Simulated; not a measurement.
**An elastic constant from a strain scan in CdTe**

Computed with DFT PBE, scalar-relativistic, plane waves, PAW. The runs took a 420 eV cutoff, a Γ-centred 6×6×4 mesh and Gaussian smearing (0.05 eV). No spin polarisation. Energies are free energies at this smearing, counted from the undisturbed cell; pressure is positive in compression.

The undisturbed cell (relaxed at this level; this wurtzite form isn't the usual structure):

```
Cd Te
1.0
     4.67673    0.00000    0.00000
    -2.33837    4.05017    0.00000
     0.00000    0.00000    7.66549
Cd Te
2 2
Direct
  0.33333 0.66667 0.00022
  0.66667 0.33333 0.50022
  0.33333 0.66667 0.37478
  0.66667 0.33333 0.87478
```

The cell is strained by ε times the Voigt pattern (0, 0, 0, 0, 0, 1) (xx, yy, zz, yz, xz, xy; engineering shear) with fractional coordinates fixed. The cell holds 4 atoms in V0 = 145.20 Å³. The stress column is τ = (1/V0) dE/dε, got from the stress tensor σ (compression positive) at each point as −det(1 + εP) σ : P(1 + εP)⁻¹, with P the pattern as a tensor.

| ε | ΔE (meV/atom) | τ (GPa) |
| --- | --- | --- |
| -0.0175 | 0.842 | -0.426 |
| -0.0150 | 0.616 | -0.365 |
| -0.0125 | 0.427 | -0.305 |
| -0.0100 | 0.273 | -0.244 |
| -0.0075 | 0.153 | -0.183 |
| -0.0050 | 0.067 | -0.122 |
| -0.0025 | 0.016 | -0.061 |
| 0.0000 | 0.000 | 0.000 |
| 0.0025 | 0.016 | 0.061 |
| 0.0050 | 0.067 | 0.122 |
| 0.0075 | 0.153 | 0.183 |
| 0.0100 | 0.273 | 0.244 |
| 0.0125 | 0.427 | 0.305 |
| 0.0150 | 0.616 | 0.365 |
| 0.0175 | 0.842 | 0.426 |
| 0.0200 | ? | ? |

Question: Which combination of elastic constants does this scan measure, and how large is it?

Answer: For small ε, τ = τ0 + Kε with K = pᵀCp, which for this pattern is C66 in the Cartesian frame shown. The parabola through τ at ε = -0.0025, 0 and 0.0025 has slope K = 24.4 GPa at zero. The energies per cell, E = NΔE, of the wider pair ε = ±0.0175 give K = 2[E(ε₊)/ε₊ − E(ε₋)/ε₋]/[(ε₊ − ε₋)V0] = 24.3 GPa, in agreement. These are clamped-ion values.

Question: Predict the withheld row at ε = 0.0200 from the harmonic law, and compare.

Answer: ΔE = V0(τ0 ε + Kε²/2)/N = 1.103 meV/atom and τ = 0.49 GPa. The calculation gives 1.102 meV/atom and 0.49 GPa, a miss of 0.01 meV/atom at most, so the harmonic law still holds here.

Forces appear on the atoms along this scan, and letting them relax would lower the energy and soften the response.

Cost: 9 runs of about 3.7 core-minutes in all, on Intel Xeon Platinum 8259CL (Skylake/Cascade Lake) (shared hosts).